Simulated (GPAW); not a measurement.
The system is ScF3.

```
CELL_PARAMETERS angstrom
4.01245 0.00000 0.00000
0.00000 4.01245 0.00000
0.00000 0.00000 4.01245
ATOMIC_POSITIONS crystal
Sc 0.00000 0.00000 0.00000
F 0.00000 0.00000 0.50000
F 0.50000 0.00000 0.00000
F 0.00000 0.50000 0.00000
```

Program: GPAW 26.7.0. Alike in all runs: no spin polarisation; cell as given. Hardware: 1 thread of Arm Neoverse V1, with other jobs on the host.

Question: Order these runs on this cell by their wall time, lowest first.
A. task dielectric tensor; level LDA+U; potentials or basis the program's PAW data sets (release 1.2.1) made for this functional, pw; U Sc d U = 3.5 eV; k mesh 6 × 6 × 6; cutoff (eV) 650; smearing fermi-dirac 0.001 eV; response ecut 100 eV; response k mesh 17 × 17 × 17
B. task electron localisation function; level SCAN; potentials or basis GPAW PAW data sets (gpaw-data 1.2.1), pw; k mesh 4 × 4 × 4; cutoff (eV) 680; smearing marzari-vanderbilt 0.15 eV; mixer msr1 beta=0.15
C. task band structure; level LDA; potentials or basis PAW data sets generated in the run's folder for this functional, pw; k mesh 6 × 6 × 6; cutoff (eV) 800; smearing fermi-dirac 0.05 eV; band path GXMGRX,MR; band points 60

Answer: B (37 s), C (120 s), A (960 s).

Caveats: this smearing can pin the Fermi level at a band edge (some runs); the long-wavelength limit can be off by several per cent where d states take part (some runs); response on these states lacks terms of the Hamiltonian (some runs).

Not every run made on this cell is shown here.
